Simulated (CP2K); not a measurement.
The system is CSO.

```
CELL_PARAMETERS angstrom
4.46375 0.00000 0.00000
-1.43324 4.22740 0.00000
-0.54242 -0.75665 4.14162
ATOMIC_POSITIONS crystal
S 0.31168 0.31168 0.99850
O 0.78374 0.78374 0.43643
C 0.58039 0.58039 0.24835
```

The cell comes from a database or a generator and needn't be the stable form of this composition.

```yaml
Program: CP2K 2026.2
Task: single point
Functional: PBEsol
Potentials_or_basis: POTENTIAL_UZH S GTH-PBE-q6, O GTH-PBE-q6, C GTH-PBE-q4; TZVP-MOLOPT-PBE-GTH basis
Density_cutoff: 8163 eV
k_mesh: 7 × 7 × 7
Occupations: fermi-dirac, width 0.05 eV
Spin: no spin polarisation
```

On this cell: pressure 0.6 GPa; largest force 0.561 eV/Å; band gap on the k mesh 4.92 eV, indirect (least direct gap 5.00 eV).

The same run follows on a disturbed copy (atoms moved at random, drawn with an rms of 0.05 Å):

```
S O C
1.0
     4.46375    0.00000    0.00000
    -1.43324    4.22740    0.00000
    -0.54242   -0.75665    4.14162
S O C
1 1 1
Cartesian
  0.4150 0.5614 4.0996
  2.1732 2.9756 1.7736
  1.6438 2.2697 1.0945
```

**Question.** What does the disturbed cell give?

**Answer.** The energy moves by +97.7 meV/atom; pressure 2.9 GPa; largest force 8.882 eV/Å; band gap on the k mesh 4.59 eV, indirect (least direct gap 4.66 eV).

Forces in eV/Å, atoms in the order of the input:
```
S    0.725  1.058  1.580
O    3.122  4.177  4.444
C   -3.819 -5.257 -6.055
```

Stress tensor (GPa, compression positive):
```
2.22 3.27 2.65
3.27 4.04 3.42
2.65 3.42 2.49
```

Caveats: the potentials were made for another functional, which shifts forces and pressure; an odd mesh through Γ misses points on the zone boundary, where band edges often lie; the basis of atomic orbitals isn't converged, which shifts pressures, moduli and gaps.

Of two timed runs behind this (PBEsol single point; inputs of 3 atoms), the shorter took 37 s of wall time and the longer 42 s, on one thread of Intel Xeon Platinum 8259CL (Skylake/Cascade Lake). Launch command: `OMP_NUM_THREADS=1 cp2k.psmp -i cso_scf.inp -o cso_scf.out`. The hosts were shared with other jobs.
